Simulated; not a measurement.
All numbers below come from DFT PBE, scalar-relativistic, plane waves, PAW. Settings: cutoff 420 eV, Γ-centred meshes spaced at most about 0.3 Å⁻¹ (2π included), Gaussian smearing. No spin polarisation.

Each guess is relaxed in cell and atoms at zero pressure, on a coarse mesh first where it starts far from rest and then on a converged one. The steps can't lower the symmetry of the start, but it can rise. Energies are static (0 K, no zero-point motion).

Two unrelaxed guesses for MgZnO2:

A.

```cif
data_structure
_symmetry_space_group_name_H-M 'P4/mmm'
_symmetry_Int_Tables_number 123
_cell_length_a 3.2773
_cell_length_b 3.2773
_cell_length_c 4.6349
_cell_angle_alpha 90.000
_cell_angle_beta 90.000
_cell_angle_gamma 90.000
_cell_volume 49.78
loop_
_atom_site_label
_atom_site_type_symbol
_atom_site_symmetry_multiplicity
_atom_site_Wyckoff_symbol
_atom_site_fract_x
_atom_site_fract_y
_atom_site_fract_z
_atom_site_occupancy
Mg1 Mg 1 d 0.50000 0.50000 0.50000 1
Zn1 Zn 1 a 0.00000 0.00000 0.00000 1
O1 O 1 b 0.00000 0.00000 0.50000 1
O2 O 1 c 0.50000 0.50000 0.00000 1
```

B.

```cif
data_structure
_symmetry_space_group_name_H-M 'P4/mmm'
_symmetry_Int_Tables_number 123
_cell_length_a 3.3340
_cell_length_b 3.3340
_cell_length_c 5.3934
_cell_angle_alpha 90.000
_cell_angle_beta 90.000
_cell_angle_gamma 90.000
_cell_volume 59.95
loop_
_atom_site_label
_atom_site_type_symbol
_atom_site_symmetry_multiplicity
_atom_site_Wyckoff_symbol
_atom_site_fract_x
_atom_site_fract_y
_atom_site_fract_z
_atom_site_occupancy
Mg1 Mg 1 a 0.00000 0.00000 0.00000 1
Zn1 Zn 1 b 0.00000 0.00000 0.50000 1
O1 O 2 g 0.00000 0.00000 0.25406 1
```

Task: Which guess leads to the lower structure, and by how much?

Result: A ends lower, by 0.88 eV/atom. A: P4/mmm at 12.4 Å³/atom → P4/mmm at 9.9 Å³/atom; B: P4/mmm at 15.0 Å³/atom → P4/mmm at 51.4 Å³/atom. Counting O atoms around Mg and Zn (those within 1.25 times the shortest such distance or 1.15 times the sum of covalent radii), the end of A has Mg 6, Zn 6 and the end of B has Mg 2, Zn 2. End of A. Conventional cell: a = 3.040 Å, c = 4.288 Å. Mg has 6 O at 2.14–2.15 Å; around Zn lie 6 O at 2.14–2.15 Å; around O on its first site lie 2 Zn at 2.14 Å and 4 Mg at 2.15 Å; 1 more site not described. End of B. Conventional cell: a = 5.399 Å, c = 7.050 Å. Mg has 2 O at 1.79 Å; around Zn lie 2 O at 1.74 Å; O is surrounded by 1 Zn at 1.74 Å and 1 Mg at 1.79 Å.

Ends held by symmetry can be saddle points. Neither end is the lowest form computed: that has Mg and Zn ordered on wurtzite sites, space group P3m1 (No. 156), is reached from a Materials Project cell and lies 42 meV/atom below the better end. Weakly bound directions are ill-defined at this level, which has no dispersion term (P4/mmm at 51.4 Å³/atom), and this can change margins and order among such cells. Some candidate types were left out of the draw beforehand, so a known form may be missing.
